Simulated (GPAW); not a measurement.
A run of GPAW 26.7.0 is set up as follows.

Contents of run.py:

```python
from ase import Atoms
from ase.eos import EquationOfState
from ase.io import Trajectory
from ase.units import GPa
from gpaw import GPAW, PW

atoms = Atoms(['Au', 'In', 'In'],
              cell=[[0.0, 3.251, 3.251],
                    [3.251, 0.0, 3.251],
                    [3.251, 3.251, 0.0]],
              scaled_positions=[[0.0, 0.0, 0.0],
                                [0.75, 0.75, 0.75],
                                [0.25, 0.25, 0.25]],
              pbc=True)

traj = Trajectory('eos.traj', 'w')
volumes, energies = [], []
for x in [0.94, 0.96, 0.98, 1.0, 1.02, 1.04, 1.06]:
    a = atoms.copy()
    a.set_cell(atoms.cell * x**(1 / 3), scale_atoms=True)
    calc = GPAW(mode=PW(600),
                xc='LDA',
                kpts={'size': (7, 7, 7), 'gamma': True},
                occupations={'name': 'fermi-dirac', 'width': 0.05},
                nbands=32,
                convergence={'density': 1e-05, 'energy': 1e-05},
                maxiter=150,
                txt=f'eos-{x:.2f}.txt')
    a.calc = calc
    energies.append(a.get_potential_energy(force_consistent=True))
    volumes.append(a.get_volume())
    p = -a.get_stress()[:3].mean() / GPa
    calc.write(f'eos-{x:.2f}.gpw')
    traj.write(a)
    print(f'{x:.2f} {volumes[-1]:10.4f} A^3 {energies[-1]:14.6f} eV {p:9.3f} GPa', flush=True)

v0, e0, B = EquationOfState(volumes, energies, eos='birchmurnaghan').fit()
print(f'V0 = {v0:.4f} A^3, E0 = {e0:.6f} eV, B0 = {B / GPa:.2f} GPa')
```

Potentials or basis: the program's PAW data sets (release 1.2.1) made for this functional, pw.

Launch:

```bash
$ OMP_NUM_THREADS=1 python run.py
```

(1) What does it give for the equilibrium volume?

(2) Predict the bulk modulus.

(3) What does it give for the pressure derivative of the bulk modulus?

## Answers

(1) 22.55 Å³/atom.

(2) 72 GPa.

(3) 5.7 (rough: it moves with the points fitted).

Caveat: with these Cu and Au data sets, volumes or pressures lay over 1.5 % or 2 GPa off other programs in two to four cells of ten.

Timing: the LDA equation of state behind this (3 atoms in its input) took 3.6 min of wall time on one thread of Arm Neoverse V2. The host was shared with other jobs.
